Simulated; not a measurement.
System: ErSi2Ni (parent space group No. 63, strained and rattled), 8 atoms in the cell.

These are results of PBE, all-electron LAPW, scalar-relativistic with a first-order correction to Dirac's equation for the inner shells, point nucleus (development build), not measurements.

k-mesh 3×3×1 Γ-centred; Fermi–Dirac smearing of 0.15 eV; no spin polarisation; no spin–orbit coupling.

```xyz
8
Lattice="0.0067 0.0680 3.8144 -3.9706 0.0183 -0.0067 2.0236 -8.4058 -0.1392" Properties=species:S:1:pos:R:3:forces:R:3 pbc="T T T" pressure_GPa=5.10
Er   -2.6191   -5.0598    1.7952    0.0381   -0.4718    0.2660
Er   -0.7033   -0.3190    0.0090    0.1133    0.0973   -0.3499
Ni   -2.6886   -1.5405    1.8920   -0.5291    1.0330   -0.3673
Ni   -0.5362   -3.9227    3.7394   -1.1277    0.3785   -0.1132
Si   -0.6435   -7.5749    1.7342    0.0776   -0.1284    0.8089
Si   -0.6466   -6.1709   -0.1001   -0.1383   -1.0419   -0.6770
Si   -0.7861   -2.6571    1.7996    0.9312   -0.5948    0.3430
Si   -2.6329   -2.8375   -0.0458    0.6349    0.7281    0.0896
```

Forces are in eV/Å.

```json
{"Largest force": "1.250 eV/Å on Si6"}
```

The k-mesh is coarse, so these values belong to this mesh and can lie far from the converged ones. The open f shell is treated without spin here, so this is a model state and not the ground state.
